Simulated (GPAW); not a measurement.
# Br (Cmce) in GPAW: equation of state

Aim: energy against volume of Br in PBE, for its equilibrium volume and stiffness.

All numbers are computed with GPAW 26.7.0; they aren't measurements. Logs are shortened: lines on timing, memory, paths and dates and some standing lists are left out, and cuts for length are marked. The log counts tension as positive stress, the text compression.

### 1 Starting point

Symmetry: Cmce, No. 64, orthorhombic system. Conventional cell: a = 6.726 Å, b = 4.645 Å, c = 8.702 Å, α = 90.00°, β = 90.00°, γ = 90.00°. Br (site symmetry m) has 1 Br at 2.29 Å as nearest neighbours.

### 2 Equation of state, PBE

Input file run.py:

```python
from ase import Atoms
from ase.eos import EquationOfState
from ase.io import Trajectory
from ase.units import GPa
from gpaw import GPAW, PW

atoms = Atoms(['Br', 'Br', 'Br', 'Br'],
              cell=[[3.36325, -2.32255, 0.0],
                    [3.36325, 2.32255, 0.0],
                    [0.0, 0.0, 8.7023]],
              scaled_positions=[[0.3651, 0.6349, 0.3901],
                                [0.1349, 0.8651, 0.8901],
                                [0.6349, 0.3651, 0.6099],
                                [0.8651, 0.1349, 0.1099]],
              pbc=True)

traj = Trajectory('eos.traj', 'w')
volumes, energies = [], []
for x in [0.94, 0.96, 0.98, 1.0, 1.02, 1.04, 1.06]:
    a = atoms.copy()
    a.set_cell(atoms.cell * x**(1 / 3), scale_atoms=True)
    calc = GPAW(mode=PW(600),
                xc='PBE',
                kpts={'size': (7, 7, 3), 'gamma': True},
                occupations={'name': 'fermi-dirac', 'width': 0.05},
                nbands=26,
                convergence={'density': 1e-05, 'energy': 1e-05},
                maxiter=150,
                txt=f'eos-{x:.2f}.txt')
    a.calc = calc
    energies.append(a.get_potential_energy(force_consistent=True))
    volumes.append(a.get_volume())
    p = -a.get_stress()[:3].mean() / GPa
    calc.write(f'eos-{x:.2f}.gpw')
    traj.write(a)
    print(f'{x:.2f} {volumes[-1]:10.4f} A^3 {energies[-1]:14.6f} eV {p:9.3f} GPa', flush=True)

v0, e0, B = EquationOfState(volumes, energies, eos='birchmurnaghan').fit()
print(f'V0 = {v0:.4f} A^3, E0 = {e0:.6f} eV, B0 = {B / GPa:.2f} GPa')
```

Potentials or basis: GPAW PAW data sets (gpaw-data 1.2.1), pw.

The run is started by

```sh
$ OMP_NUM_THREADS=1 python run.py
```

Log:

```text
__  _  _
 | _ |_)|_||  |
 |__||  | ||/\| - 26.7.0

Input parameters:
  mode=PW(ecut=600.0),
  convergence={'density': 1e-05, 'energy': 1e-05},
  kpts=MonkhorstPack(size=(7, 7, 3), gamma=True),
  maxiter=150,
  nbands=26,
  occupations=Occupations(name='fermi-dirac', width=0.05),
  xc=XC(name='PBE')

Diagonalizing LCAO Hamiltonian
Converting LCAO to pw mode

         Br

        Br
        Br

       Br

Atoms  # Å, Bohr magnetons
|   | symbol |        x |         y |        z |    initial magnetic moments |
|---|--------|----------|-----------|----------|-----------------------------|
| 0 |     Br | 3.294593 |  0.613832 | 3.325467 | ( 0.0000,  0.0000,  0.0000) |
| 1 |     Br | 3.294593 |  1.661306 | 7.587793 | ( 0.0000,  0.0000,  0.0000) |
| 2 |     Br | 3.294593 | -0.613832 | 5.199185 | ( 0.0000,  0.0000,  0.0000) |
| 3 |     Br | 3.294593 | -1.661306 | 0.936859 | ( 0.0000,  0.0000,  0.0000) |

Unit cell  # Å
| periodic |        x |         y |        z |  lengths |    angles |
|----------|----------|-----------|----------|----------|-----------|
|      yes | 3.294593 | -2.275138 | 0.000000 | 4.003822 | 90.000000 |
|      yes | 3.294593 |  2.275138 | 0.000000 | 4.003822 | 90.000000 |
|      yes | 0.000000 |  0.000000 | 8.524652 | 8.524652 | 69.255369 |

Number of symmetries: 4
Symmetry operations  # r_c * U_cc + t_c -> r_c
|   | kind |            matrix            |
|---|------|------------------------------|
| 0 |  E   |  1, 0, 0,  0, 1, 0,  0, 0, 1 |
| 1 |  C2  |  0, 1, 0,  1, 0, 0,  0, 0,-1 |
| 2 |  σ   |  0,-1, 0, -1, 0, 0,  0, 0, 1 |
| 3 |  i   | -1, 0, 0,  0,-1, 0,  0, 0,-1 |

BZ-sampling:
  Number of BZ points: 147
  Number of IBZ points: 44

  Monkhorst-Pack size: [7, 7, 3]
  Monkhorst-Pack shift: [0, 0, 0]

K-points  # in reciprocal-cell coordinates
|     |                                coordinates |     weight |
|-----|--------------------------------------------|------------|
|   0 | (  0.00000000,   0.00000000,   0.00000000) | 0.00680272 |
|   1 | (  0.00000000,   0.00000000,   0.33333333) | 0.01360544 |
|   2 | (  0.14285714,  -0.14285714,  -0.33333333) | 0.01360544 |
|   3 | (  0.14285714,  -0.14285714,   0.00000000) | 0.01360544 |
|   4 | (  0.14285714,  -0.14285714,   0.33333333) | 0.01360544 |
|   5 | (  0.14285714,   0.00000000,  -0.33333333) | 0.02721088 |
|   6 | (  0.14285714,   0.00000000,   0.00000000) | 0.02721088 |
|   7 | (  0.14285714,   0.00000000,   0.33333333) | 0.02721088 |
|   8 | (  0.14285714,   0.14285714,   0.00000000) | 0.01360544 |
|   9 | (  0.14285714,   0.14285714,   0.33333333) | 0.02721088 |
| ... |                                            |            |
|  43 | (  0.42857143,   0.42857143,   0.33333333) | 0.02721088 |

Plane wave coefficients: 4290
Cutoff: 600.0 eV

Spin-components: 1 (collinear spins)
Bands:           26
Projectors:      20
Spin-degeneracy: 2
Datatype:        complex128

Parallelization:
  kpt:    1
  domain: 1
  band:   1

Density:
  Valence electrons: 28.0
  Components: 1
  Grid points: [24 24 49]
  Charge: 0.0  # |e|

Potential:
  Grid points: [24 24 49]

species:
  Br:
    name:    Bromine
    Z:       35.0
    valence: 7
    core:    28
    charge:  0.0  # [|e|]
    compensation charges:
      type: gauss
      rc: 0.35  # [Å]
      lmax: 2
    cutoffs:
      filter: 1.98  # [Å]
      core: 2.38  # [Å]
    projectors
    | kind |    occ | energy [eV] | rcut [Å] |
    |------|--------|-------------|----------|
    |   4s |  2.000 |     -20.121 |    1.111 |
    |   4p |  5.000 |      -7.861 |    1.111 |
    |    s |        |       7.091 |    1.111 |
    |    p |        |      19.351 |    1.111 |
    |    d |        |       0.000 |    1.111 |

    Using partial waves for Br as LCAO basis

Reference energy: -283608.990917  # eV

eigensolver:
  PPCG
  Converge bands: occupied
  niter=2

density mixing:
  MSR1-Mixer
  Pratt-step length: 0.05
  Maximum mixing coefficient: 0.75
  Old densities: 10
  SVD Regularization: 0.005
  Good broyden scale: 1.0
  Trust region scale: 1.0
  Backstep threshold: 4.0
  History deletion threshold: 6.0
  Fourier metric: weight=20.0, sigma=0.015

occupation numbers:
  Fermi-Dirac:
    width: 0.0500  # eV

poisson solver:
  ecut: 4800.0  # eV

xc functional:
  name: PBE with 2 nearest neighbor stencil

convergence criteria:
[... 6 lines left out ...]
|iter     | |      energy | eigst |  dens |
|---------|-|-------------|-------|-------|
|iter:   1| |   -6.454658 | -0.55 |       |
|iter:   2| |   -6.408377 | -2.75 | -1.09 |
|iter:   3| |   -6.058605 | -2.24 | -1.12 |
|iter:   4| |   -6.045705 | -3.30 | -1.71 |
|iter:   5| |   -6.045860 | -5.05 | -2.51 |
|iter:   6| |   -6.045881c| -6.38 | -3.16 |
|iter:   7| |   -6.045882c| -7.86c| -3.97 |
|iter:   8| |   -6.045882c| -7.68c| -4.41 |
|iter:   9| |   -6.045882c| -7.91c| -4.66 |
|iter:  10| |   -6.045882c| -9.09c| -5.61c|

Converged in 10 steps
Energy contributions relative to reference atoms: (reference = -283608.990917)

Energy contributions:
  Kinetic:          23.412478
  Coulomb:         -19.955111
  Zero:             -0.024209
  External:          0.000000
  Xc:               -9.479040
  Entropy:          -0.000000
  Spinorbit:         0.000000
  ----------------------------
  Free energy:      -6.045882
  Extrapolated:     -6.045882

dipole moment: (-0.000020, -0.000000, -0.000026)  # |e|*Ang

Fermi level: 2.099
Eigenvalues  # (at kpt = [0.000, 0.000, 0.000])
| band index |      eig [eV] | occ [0-2] |
|------------|---------------|-----------|
|          0 |       -15.249 |     2.000 |
|        ... |               |           |
|          6 |        -1.277 |     2.000 |
|          7 |        -1.274 |     2.000 |
|          8 |        -0.755 |     2.000 |
|          9 |        -0.715 |     2.000 |
|         10 |         0.028 |     2.000 |
|         11 |         0.662 |     2.000 |
[... 8 lines left out ...]
|         20 |        10.273 |     0.000 |
|         21 |        10.293 |     0.000 |
|        ... |               |           |
|         25 |        12.605 |     0.000 |

Gap: 2.091 eV
Transition (v -> c):
  (s=0, k=25, n=13, [0.43, -0.43, 0.00]) -> (s=0, k=6, n=14, [0.14, 0.00, 0.00])
Direct/indirect transitions are different
Direct gap: 2.110 eV
Transition at: (s=0, k=0, n=13, [0.00, 0.00, 0.00])

Stress tensor  # eV/Ang^3
|         x |         y |         z |
|-----------|-----------|-----------|
| -0.010717 |  0.000000 |  0.000000 |
|  0.000000 | -0.023020 | -0.000000 |
|  0.000000 | -0.000000 | -0.049338 |

# Writing to eos-0.94.gpw (mode='')
```

Run time: 8.1 min. Hardware: 1 thread of Arm Neoverse V2, shared host; peak memory 0.62 GiB.

Results:

* Equilibrium volume: 36.70 Å³/atom (rough: see the caveat)
* Bulk modulus at fixed shape and positions: 23 GPa (rough)

Energy against volume, from the lowest point:
```
volume (Å³/atom)  energy (meV/atom)
          31.949              56.84
          32.629              39.82
          33.308              26.26
          33.988              15.80
          34.668               8.12
          35.348               2.94
          36.028               0.00
```

Caveat: the minimum lies near or beyond the end of the volumes run; the cell was scaled at fixed shape and fractional positions, which overstates the stiffness of a crystal with free parameters, most of all of layers and chains.
